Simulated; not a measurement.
The system is BaGa2H2.

```xyz
5
Lattice="4.5286 0.0000 0.0000 -2.2643 3.9219 0.0000 0.0000 0.0000 4.8991" Properties=species:S:1:pos:R:3 pbc="T T T"
Ba    0.0000    0.0000    0.0000
Ga    2.2643    1.3073    2.6063
Ga    0.0000    2.6146    2.2928
H     2.2643    1.3073    4.2955
H     0.0000    2.6146    0.6036
```

```yaml
Program: an electronic-structure code
Task: single point
Functional: PBE
Potentials_or_basis: built-in PAW
Cutoff: "420 eV (not typed: the program's choice for these potentials)"
k_mesh: 7 × 7 × 6
Occupations: fermi-dirac, width 0.05 eV
Spin: no spin polarisation
```

On this cell: pressure 0.8 GPa; largest force 0.088 eV/Å; band gap on the k mesh none (metal or under the smearing width).

The same run follows on a disturbed copy (atoms moved at random, drawn with an rms of 0.05 Å):

```
CELL_PARAMETERS angstrom
4.52860 0.00000 0.00000
-2.26430 3.92188 0.00000
0.00000 0.00000 4.89910
ATOMIC_POSITIONS crystal
Ba 0.00394 0.99701 0.00897
Ga 0.65717 0.33911 0.53925
Ga 0.32947 0.66861 0.47059
H 0.66686 0.34100 0.88475
H 0.34434 0.67123 0.11200
```

Question: What changes?

Answer: The energy (extrapolated to zero smearing) moves by +5.4 meV/atom; pressure 0.5 GPa; largest force 0.382 eV/Å; band gap on the k mesh none (metal or under the smearing width).

Forces on the atoms (eV/Å):
```
Ba  -0.122  0.119 -0.036
Ga   0.243 -0.091 -0.136
Ga  -0.070  0.060 -0.152
H    0.040 -0.054 -0.046
H   -0.090 -0.034  0.370
```

Stress tensor (GPa, compression positive):
```
 1.05  0.01  0.13
 0.01  1.01 -0.02
 0.13 -0.02 -0.47
```

Time and hardware: of two timed runs behind this (PBE single point; inputs of 5 atoms), the shorter needed 4.2 s of wall time and the longer 17 s, on 2 threads of Arm Neoverse V1. Launch command: `dft run input.yaml --threads 2 --pin off --max-ram 5120MiB --backend cpu --events-out ev --progress --plain --runs-dir out`. The hosts were shared, and the program was a development build.
